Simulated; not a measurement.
Which way does RbBr + CsCl ⇌ RbCl + CsBr run?

Plane-wave DFT with scalar-relativistic PAW potentials, cutoff 420 eV, Γ-centred meshes chosen by cell and gap, Gaussian smearing with energies taken to zero width. Every cell was relaxed (cell and atoms) in a run of its own, within the symmetry of its start. Functional: PBE.

Total energies hold large constants for each element; a whole number of eV per atom of each element is taken off below, which cancels in a balanced reaction.

| compound | lowest structure computed | structures tried | V (Å³/atom) | gap on mesh (eV) | E (eV per formula unit, common shift removed) |
| --- | --- | --- | --- | --- | --- |
| RbBr | Fm-3m | 5 | 43.11 | 4.20 | -4.0705 |
| CsCl | Fm-3m | 3 | 44.27 | 4.84 | -4.2292 |
| RbCl | Fm-3m | 2 | 37.53 | 4.84 | -4.7651 |
| CsBr | Fm-3m | 4 | 50.01 | 4.29 | -3.5624 |

Question: Work out the reaction energy at 0 K.

Answer: ΔE = E(RbCl) + E(CsBr) − E(RbBr) − E(CsCl) = -0.028 eV, or -2.7 kJ per mole of reaction (-6.9 meV/atom). The right side is lower: Rb takes Cl and Cs takes Br. The smaller cation ends with the smaller anion, the pairing that gives the greater sum of ionic lattice energies, which go as 1/(r₊ + r₋). The margin is under 15 meV/atom, within the error of the functional, so another functional could turn the sign. All four are computed as solids; where they are solids at ordinary conditions entropy changes little. A lower structure that wasn't tried would shift the value, and mixed crystals may lie lower than either side. This functional puts CsCl lowest in Fm-3m, which isn't its usual phase at room temperature. This functional puts CsBr lowest in Fm-3m, which isn't its usual phase at room temperature.

Spin-orbit coupling is left out, which matters for the bands of heavy elements.

Run times: 4 timed runs behind this (PBE cell relaxation; inputs of 2 atoms) needed 1.8 to 12 s of wall time each, on 1 to 4 threads of various Arm Neoverse and Intel Xeon processors (where recorded). Launch command of the longest: `dft run input.yaml --threads 4 --pin off --max-ram 8192MiB --backend cpu --events-out ev --progress --plain --runs-dir out`. Some hosts were shared with other jobs. The program was a development build.
